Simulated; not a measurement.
# EuAl2Ge2

Computed with an electronic-structure code (plane waves, PAW, 420 eV cutoff): PBE, scalar-relativistic, collinear spin, Γ-centred 8×8×4 mesh, 0.05 eV Gaussian smearing; PAW files: the program's generated set soft_2.

```
Eu Al Ge
1.0
     4.25785    0.00000    0.00000
    -2.12892    3.68741    0.00000
     0.00000    0.00000    7.11765
Eu Al Ge
1 2 2
Cartesian
  0.0000 0.0000 0.0000
  0.0000 2.4583 4.4971
  2.1289 1.2291 2.6206
  0.0000 2.4583 1.8709
  2.1289 1.2291 5.2467
```

The chain of runs began from a measured cell (COD), expanded in volume.

Magnetic state: ferromagnetic, site spin moments Eu 6.71 μB.

The cell is relaxed to zero pressure at this level.

The cell has space group P-3m1 (read at 0.01 Å). In it the stress is -0.01, -0.01, 0.01, 0.00, 0.00, 0.00 GPa and the largest force component 0.005 eV/Å. Each change below starts from this cell, without further relaxation. Stress is in GPa, positive in compression, in the order xx, yy, zz, yz, xz, xy; energies are counted from the cell above and are free energies with the smearing's entropy, which match forces and stress in a metal.

Problem. One atom was moved along a Cartesian axis, and these forces appeared. Which atom, and about how far?
| atom | Fx (eV/Å) | Fy | Fz |
| --- | --- | --- | --- |
| Eu1 | -0.294 | 0.000 | 0.000 |
| Al2 | 0.018 | -0.002 | -0.001 |
| Al3 | 0.018 | 0.002 | 0.001 |
| Ge4 | 0.129 | -0.008 | 0.007 |
| Ge5 | 0.129 | 0.008 | -0.007 |

Solution. Atom 1 (Eu) is moved by 0.08 Å along x; the energy changes by 11.8 meV per cell.

Problem. One atom was moved along a Cartesian axis, and these forces appeared. Which atom, and about how far?
```tsv
atom	Fx (eV/Å)	Fy	Fz
Eu1	0.000	-0.183	0.000
Al2	0.000	0.012	0.001
Al3	0.000	0.010	-0.001
Ge4	0.000	0.084	0.000
Ge5	0.000	0.077	0.000
```

Solution. Atom 1 (Eu) is moved by 0.05 Å along y; the energy changes by 4.6 meV per cell.

Problem. A single strain component, atoms carried along, gave the stress -0.87, -3.37, -0.71, -0.40, 0.00, 0.00. Which component, and about how large?

Solution. An engineering strain of 3 % in yy; the energy changes by 36.8 meV per cell.

Problem. What stress follows from an engineering strain of 1 % in xy, atoms carried along?

Solution. 0.00, 0.00, 0.02, 0.00, 0.18, -0.49 GPa; the energy changes by 1.7 meV per cell.
```tsv
atom	Fx (eV/Å)	Fy	Fz
Eu1	0.000	0.000	0.000
Al2	-0.042	0.001	0.002
Al3	0.042	-0.001	-0.002
Ge4	-0.032	0.001	-0.005
Ge5	0.032	-0.001	0.005
```
The change of the stress over the strain gives a clamped-atom stiffness of about 49 GPa for this component.
In a harmonic crystal the energy would rise by V(½Cε² − σ₀ε), with σ₀ the stress of the unstrained cell, = 1.7 meV, which matches.

Problem. All atoms and the cell are disturbed at random:
```xyz
5
Lattice="4.3014 0.0570 0.0364 -2.1013 3.6973 -0.0288 0.0608 -0.0205 7.0880" Properties=species:S:1:pos:R:3 pbc="T T T"
Eu   -0.0034    0.0314    0.0065
Al    0.0720    2.4984    4.4559
Al    2.1928    1.2382    2.5794
Ge    0.0760    2.4696    1.8752
Ge    2.1843    1.2299    5.2740
```
Give the energy change, the stress and the forces.

Solution. 57.3 meV per cell; stress -1.57, -0.88, -0.26, 0.50, -0.33, -1.12 GPa.
| atom | Fx (eV/Å) | Fy | Fz |
| --- | --- | --- | --- |
| Eu1 | 0.008 | -0.167 | -0.071 |
| Al2 | -0.142 | -0.289 | 0.251 |
| Al3 | 0.164 | 0.130 | 0.294 |
| Ge4 | -0.234 | -0.029 | -0.193 |
| Ge5 | 0.204 | 0.355 | -0.280 |

Problem. All atoms and the cell are disturbed at random:
```
CELL_PARAMETERS angstrom
4.22713 0.04102 -0.01988
-2.07804 3.70829 0.00613
-0.03323 -0.00734 7.10487
ATOMIC_POSITIONS crystal
Eu 0.00105 0.99525 0.99858
Al 0.33029 0.67355 0.63237
Al 0.66114 0.32904 0.36757
Ge 0.33850 0.67617 0.26301
Ge 0.66901 0.32600 0.73846
```
Give the energy change, the stress and the forces.

Solution. 33.1 meV per cell; stress 0.15, -0.48, 0.08, 0.06, 0.71, -0.94 GPa.
| atom | Fx (eV/Å) | Fy | Fz |
| --- | --- | --- | --- |
| Eu1 | -0.019 | 0.069 | 0.057 |
| Al2 | 0.185 | -0.240 | -0.010 |
| Al3 | 0.177 | 0.219 | 0.028 |
| Ge4 | -0.112 | -0.306 | -0.010 |
| Ge5 | -0.231 | 0.258 | -0.065 |

Without a U the 4f levels of Eu lie too near the Fermi level, so their share of the states there, and what hangs on it, is overstated. No spin–orbit coupling, a notable omission for heavy elements. The run wasn't fully tested for a lower electronic state. Site moments are of spin, integrated over atomic spheres.

Run times: 7 timed runs behind this (inputs of 5 atoms) took 18 to 50 s of wall time each (median 28 s), on 4 threads of Arm Neoverse V2. Launch command: `dft run input.yaml --threads 4 --pin off --max-ram 7168MiB --backend cpu --events-out ev --progress --plain --runs-dir out`. The hosts were shared, and the program was a development build.
